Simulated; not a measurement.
**Charge transition levels of the C on the N site in AlGaN2, term by term**

Method: DFT PBE, scalar-relativistic, plane waves, PAW. Run with 420 eV cutoff, 2×2×2 k-mesh, shifted by half a step, Gaussian smearing of 0.01 eV, collinear spin in charge 0 alone.

Host crystal, relaxed:

```
CELL_PARAMETERS angstrom
3.17222 0.00000 0.00000
-1.58611 2.74722 0.00000
0.00000 0.00000 5.14278
ATOMIC_POSITIONS crystal
Al 0.00000 0.00000 0.99930
Ga 0.66667 0.33333 0.49727
N 0.66667 0.33333 0.11166
N 0.00000 0.00000 0.62817
```

The C on the N site was set at (0.667, 0.333, 0.112) of the host cell, in a supercell of 36 sites (403 Å³), relaxed at fixed cell in each charge q, from a start with the atoms near it displaced at random. The host's Kohn–Sham gap is 2.69 eV and its static dielectric constant 9.7 (mean). For each charge: the supercell's free energy over the neutral one with q electrons exchanged at the valence band top, F(q) − F(0) + qE_v; the image-charge term; and the term that aligns the potential far from the defect with the host's.

```json
{"q": "+1", "F(q) − F(0) + qE_v (eV)": "0.050", "image charge (eV)": "0.286", "alignment (eV)": "-0.160"}
{"q": "0", "F(q) − F(0) + qE_v (eV)": "0.000", "image charge (eV)": "0.000", "alignment (eV)": "0.000"}
{"q": "-1", "F(q) − F(0) + qE_v (eV)": "0.269", "image charge (eV)": "0.286", "alignment (eV)": "-0.046"}
```

Question: Add the terms and find the levels between neighbouring charges, ε(q/q′) = [A(q′) − A(q)]/(q − q′), with and without the two corrections.

Answer: A(q): 0.176 eV for +1, 0.000 eV for 0, 0.509 eV for -1.
```tsv
level	corrected (eV over E_v)	uncorrected (eV)
(+1/0)	-0.18	-0.05
(0/-1)	0.51	0.27
```

As a check, a point charge in a simple cubic cell of this volume has q²αe²/(2εL) = 0.285 q² eV (e² = 14.40 eV Å, α = 2.837, L = 7.39 Å); the shape of the real cell and the anisotropy of ε can change it somewhat. The term grows as q², so it pushes donor levels down and acceptor levels up. The program doubts the alignment for q = +1, so levels beside it are uncertain by about that term.

Question: Which of these charges is lowest with the Fermi level at the valence band top, at mid-gap and at the conduction band bottom?

Answer: The line A(q) + qE_F that lies lowest gives the charge: 0 at E_F = 0.00 eV, -1 at E_F = 1.34 eV, -1 at E_F = 2.69 eV. (+1/0) falls outside this Kohn–Sham gap, so the change of charge isn't reached within it; the real gap is usually wider and may hold a localised level, while a level that comes from a carrier in the host's bands only marks the band edge and moves with it. In charge +1, 0 the cell has partly filled levels, from a carrier spread over the host's bands, a defect level that the small cell broadens into a band, or a degenerate defect level, so the levels beside it are doubtful. In charge +1 the extra carrier may sit in the host's bands, sampled away from their edge; a term of -0.17 eV would put the level beside it at that edge (it also undoes corrections that don't apply to a spread carrier) and isn't included above. Charges beyond those computed could lie lower near the band edges.

Question: The neutral defect forms at 4.39 eV with atoms taken from and returned to the elements. What are the formation energies at those three Fermi levels, and what share of sites would hold the defect at 1200 K with E_F at mid-gap, if the host still stood at that temperature?

Answer: E_f = E_f(0) + A(q) + qE_F = 4.39, 3.56, 2.21 eV. In the dilute limit the share is exp(−E_f/k_BT) = exp(−3.558/0.1034) = 1.1×10⁻¹⁵, leaving out degeneracy and vibrational entropy. Both elements stand at their elemental potentials, a limit that the host or competing compounds often put out of reach. The small cell and the narrow Kohn–Sham gap leave errors of tenths of an eV or more, which change the share by orders of magnitude.

Run times: 8 of the runs behind this took 1.9 s to 5.3 min of wall time each (median 18 s), on 1 to 4 threads of Arm Neoverse V1 or Intel Xeon at 2.5 GHz (Skylake/Cascade Lake), where recorded. Of these: PBE single point, 8.2 s on 4 threads; PBE relaxation (3 runs), 82 s to 5.3 min each on 4 threads. Launch command of the longest: `dft run input.yaml --threads 4 --pin off --max-ram 10240MiB --backend cpu --events-out ev --progress --plain --runs-dir out`. Each time covers all that its run computed. Some machines were shared with other jobs. The program was a development build.
